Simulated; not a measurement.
A run of the program is set up as follows.

The input input.yaml:

```yaml
crystal:
  lattice:
    - [0.0, 1.9609, 1.9609]
    - [1.9609, 0.0, 1.9609]
    - [1.9609, 1.9609, 0.0]
  atoms:
    - { symbol: Pt, position: [0.0, 0.0, 0.0] }
kpoints:
  mp_grid: { grid: [12, 12, 12] }
  band_path:
    path:
      - [0.0, 0.0, 0.0]
      - [0.5, 0.0, 0.5]
      - [0.5, 0.25, 0.75]
      - [0.375, 0.375, 0.75]
      - [0.0, 0.0, 0.0]
      - [0.5, 0.5, 0.5]
      - [0.625, 0.25, 0.625]
      - [0.5, 0.25, 0.75]
    npoints: 6
scf:
  occupations: { method: fermi_dirac, width: 0.05 }
hamiltonian:
  xc: r2scan
  pseudopotentials: { kind: all_electron, lapw: { basis_error: 0.001 } }
output:
  forces: true
  stress: true
  eigenvalues: true
```

Potentials or basis: all-electron LAPW, scalar-relativistic.

The run is started by

```console
$ dft run input.yaml --threads 1 --pin off --max-ram 3072MiB --backend cpu --events-out ev --progress --plain --runs-dir out
```

Question: Predict the band gap along the path.

Answer: None (metal or under the smearing width).

Question: Estimate the pressure.

Answer: 4.2 GPa.

Levels at the corners of the path, in eV from the Fermi level:
```csv
point,band 19,band 20,band 21,band 22,band 23,band 24
Γ,-3.94,-3.94,-1.77,-1.77,15.31,20.48
X,-0.07,0.51,0.51,1.93,9.36,11.98
W,-4.72,-2.13,0.52,7.54,8.69,8.69
K,-2.95,-1.43,-0.18,6.11,7.06,10.64
Γ,-3.94,-3.94,-1.77,-1.77,15.31,20.48
L,-4.04,-0.31,0.01,0.01,6.17,14.98
U,-2.95,-1.43,-0.18,6.11,7.06,10.64
W,-4.72,-2.13,0.52,7.54,8.69,8.69
```

Caveat: spin-orbit coupling is left out, which moves the levels of the heavy elements.

Time and hardware: the r2SCAN band structure behind this took 16 s of wall time on one thread of Arm Neoverse V1, with a peak memory of 0.33 GiB. The host was shared with other jobs. The program was a development build.
